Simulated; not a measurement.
# GaN (F-43m), random displacements

The calculation used an electronic-structure code, DFT r2SCAN, scalar-relativistic, plane waves, PAW. Settings: plane waves to 500 eV, k-mesh 6×6×6 (Γ-centred), Gaussian smearing 0.2 eV. No spin polarisation. Energies are free energies at this smearing, counted from the undisturbed cell; pressure is positive in compression.

The undisturbed cell (as given, not relaxed at this level; this zinc-blende form isn't the usual structure):

```xyz
8
Lattice="4.5070 0.0000 0.0000 0.0000 -4.5070 0.0000 0.0000 0.0000 -4.5070" Properties=species:S:1:pos:R:3 pbc="T T T"
Ga    0.0000   -2.2535   -2.2535
Ga    2.2535    0.0000   -2.2535
Ga    2.2535   -2.2535    0.0000
Ga    0.0000    0.0000    0.0000
N     3.3803   -3.3803   -3.3803
N     1.1268   -1.1268   -3.3803
N     1.1268   -3.3803   -1.1268
N     3.3803   -1.1268   -1.1268
```

The atoms are displaced (Å, in the unstrained cell):

| atom | ux | uy | uz |
| --- | --- | --- | --- |
| Ga1 | -0.035 | -0.175 | 0.295 |
| Ga2 | -0.062 | -0.103 | 0.016 |
| Ga3 | -0.007 | -0.059 | -0.048 |
| Ga4 | -0.092 | 0.386 | -0.132 |
| N5 | -0.120 | -0.071 | 0.032 |
| N6 | 0.002 | 0.236 | -0.055 |
| N7 | 0.226 | -0.184 | -0.120 |
| N8 | 0.088 | -0.030 | 0.012 |

Strain (Voigt, engineering shear): (0.0238, -0.0072, 0.0185, -0.0441, 0.0065, -0.0825).

Question: What are the energy change, the stress and the forces?

Answer: ΔE = 568.9 meV/atom; stress (xx, yy, zz, yz, xz, xy; compression positive) (2.55, 1.36, 3.89, 11.64, -3.87, 10.41) GPa.
```
atom Fx (eV/Å) Fy Fz
 Ga1       0.85   1.85  -4.41
 Ga2       4.03  -3.14  -2.05
 Ga3       0.24   2.47   2.45
 Ga4       0.85  -4.54   2.57
  N5       1.71   1.99  -0.26
  N6      -2.03  -4.13  -2.28
  N7      -4.58   4.91   3.53
  N8      -1.07   0.59   0.46
```

Cost: 1 run of about 1.1 core-minutes, on Intel Xeon Platinum 8488C (Sapphire Rapids) (shared hosts).